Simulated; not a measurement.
**BaC₂: what symmetry allows forces and stress to be**

```
CELL_PARAMETERS angstrom
-2.31209 2.31209 3.75905
2.31209 -2.31209 3.75905
2.31209 2.31209 -3.75905
ATOMIC_POSITIONS crystal
Ba 0.00000 0.00000 0.00000
C 0.58195 0.58195 0.00000
C 0.41805 0.41805 0.00000
```

Theory: DFT PBEsol, scalar-relativistic, plane waves, PAW.

Settings: cutoff 420 eV, Γ-centred mesh 10×10×10 on the computed 3-atom cell, Gaussian smearing of 0.02 eV; no spin polarisation.

This distorted cell has space group I4/mmm, with 16 operations.

Question: Without a calculation: in which directions can each atom feel a force?

Answer: A force must be left unchanged by every operation that keeps its atom in place, so it lies in the space that those operations leave fixed. Atoms that the group maps onto each other feel forces of one size.
| atom | site symmetry | operations at the site | equivalent to atom | allowed force (Cartesian) |
| --- | --- | --- | --- | --- |
| Ba1 | 4/mmm | 16 | 1 | none |
| C2 | 4mm | 8 | 2 | along (0.00, 0.00, 1.00) |
| C3 | 4mm | 8 | 2 | along (0.00, 0.00, 1.00) |

That leaves 1 independent force component of 9. A relaxation in this cell that keeps the symmetry moves the atoms in these directions alone.

Question: And the stress tensor?

Answer: It must be invariant under the point group, which leaves 2 independent components: yz, xz, xy vanish; xx = yy.

Question: Do the computed values obey this?

Answer: Yes. Forces (eV/Å):
```
Ba1  0.000  0.000  0.000
C2   0.000  0.000  2.976
C3   0.000  0.000 -2.976
```

Stress (GPa, compression positive, xx yy zz yz xz xy): -5.37 -5.37 0.74 0.00 0.00 0.00. The program imposes the same operations on density, forces and stress, so this confirms the analysis and is no independent test of the calculation.

The PBEsol single point behind this (3 atoms in its input) took 18 s (wall time) on one thread (processor not recorded). Launch command: `dft run input.yaml --threads 1 --pin off --max-ram 1331MiB --backend cpu --events-out ev --progress --plain --runs-dir out`. The program was a development build.
